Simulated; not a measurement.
Calculated 91Zr nuclear quadrupole resonance for Zr5Al3

Cell: a Materials Project structure (computed, not necessarily an observed phase).

Space group P6_3/mcm (No. 193); a = 8.3453, c = 5.5418 Å, γ = 120.00°.

| site | Wyckoff | site symmetry | x | y | z |
| --- | --- | --- | --- | --- | --- |
| Zr1 | 4d | 3.2 | 0.6667 | 0.3333 | 0.5000 |
| Zr5 | 6g | m2m | 0.0000 | 0.7611 | 0.7500 |
| Al | 6g | m2m | 0.0000 | 0.3931 | 0.7500 |

One atom of each set is listed.

The numbers come from a DFT calculation (PBE, plane waves and PAW, scalar-relativistic, 420 eV cutoff, Γ-centred 5×5×6 k-points, Fermi–Dirac smearing 0.05 eV).

91Zr: I = 5/2, Q = -176.0 mb (year-2017 value). Static lattice, zero field.

Sites with a gradient: Zr1 (4 atoms; 2 Zr at 2.77 Å, 6 Al at 2.92 Å); Zr5 (6 atoms; 5 Al at 2.86–3.07 Å, 10 Zr at 3.41–3.53 Å).

Task: The simulated spectrum has lines at 4.86, 6.42, 7.60, 15.2 MHz. Sort them into the sets that belong together, and say which site each set most likely comes from.

Result: For I = 5/2 and η = 0 the lines are 3|C_Q|/20 and twice that; η pulls their ratio below 2. Zr1: 7.60, 15.2 MHz (|C_Q| = 50.6 MHz, η = 0.00). Zr5: 4.86, 6.42 MHz (|C_Q| = 23.0 MHz, η = 0.68).

The sites follow from the calculation. An axis of threefold or higher order runs through Zr1, so V_zz lies along it and η is zero.

With no gap above 0.1 eV, as in a metal, the gradients can converge slowly in k. Without spin–orbit coupling (the program notes it for Zr) the gradients can shift by some per cent, and by up to a factor of two, as the program warns.

Timing: a run of the calculation behind this (16 atoms in its input) took 27 s of wall time on one thread of Intel Xeon 6975P-C (Granite Rapids). Command: `dft run input.yaml --threads 1 --pin off --max-ram 2560MiB --backend cpu --events-out ev --progress --plain --runs-dir out`. The host was shared, and the program was a development build.
